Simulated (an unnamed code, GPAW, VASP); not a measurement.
MnPt: programs and potentials compared

```
Pt Mn
1.0
     2.83000    0.00000    0.00000
     0.00000    2.83000    0.00000
     0.00000    0.00000    3.66000
Pt Mn
1 1
Direct
  0.50000 0.50000 0.50000
  0.00000 0.00000 0.00000
```

Alike in all runs: task band structure; functional LDA; k mesh 9 × 9 × 7; occupations fermi-dirac, width 0.05 eV; collinear spin, ferromagnetic start; no spin-orbit coupling. LDA stands for any of its common fits. Pressure is positive in compression and, in plane waves, holds the error of the finite cutoff.

```tsv
program and potentials	plane-wave cutoff (eV)	notes	band gap (eV)	pressure (GPa)	net moment per atom (μB)
unnamed code, all-electron LAPW, scalar-relativistic	-	-	no gap	-11.43	2.00
GPAW, the program's PAW data sets (release 1.2.1) made for this functional	600	15.5 valence electrons an atom on average	no gap	-11.47	1.98
VASP, LDA PAW files Mn_pv, Pt, 520 eV	520	11.5 valence electrons an atom on average	no gap	-12.03	1.97
```

None finds a gap. The pressure spans -12.03 (VASP, LDA PAW files Mn_pv, Pt, 520 eV) to -11.43 GPa (unnamed code, all-electron LAPW, scalar-relativistic), with all-electron results at -11.43. The net moment per atom spans 1.97 (VASP, LDA PAW files Mn_pv, Pt, 520 eV) to 2.00 μB (unnamed code, all-electron LAPW, scalar-relativistic), with all-electron results at 2.00. The cell lies far from this level's equilibrium. The state is the one that the start led to, which needn't be the lowest.

The functional is the same throughout but for its coding, so the spread measures potentials, basis and numerics; runs on potential files found faulty are left out.

Run times:

- unnamed code: 42 s of wall time on 2 threads of an Arm Neoverse V1, started by `dft run input.yaml --threads 2 --pin off --max-ram 6144MiB --backend cpu --events-out ev --progress --plain --runs-dir out`.
- GPAW: started by `OMP_NUM_THREADS=1 python run.py`.
- VASP: started by `mpirun -np 1 vasp_std > vasp.out`.

Each time is that of a single run on a shared host, so it is rough. A run may also have computed things that aren't shown. The unnamed code was a development build.
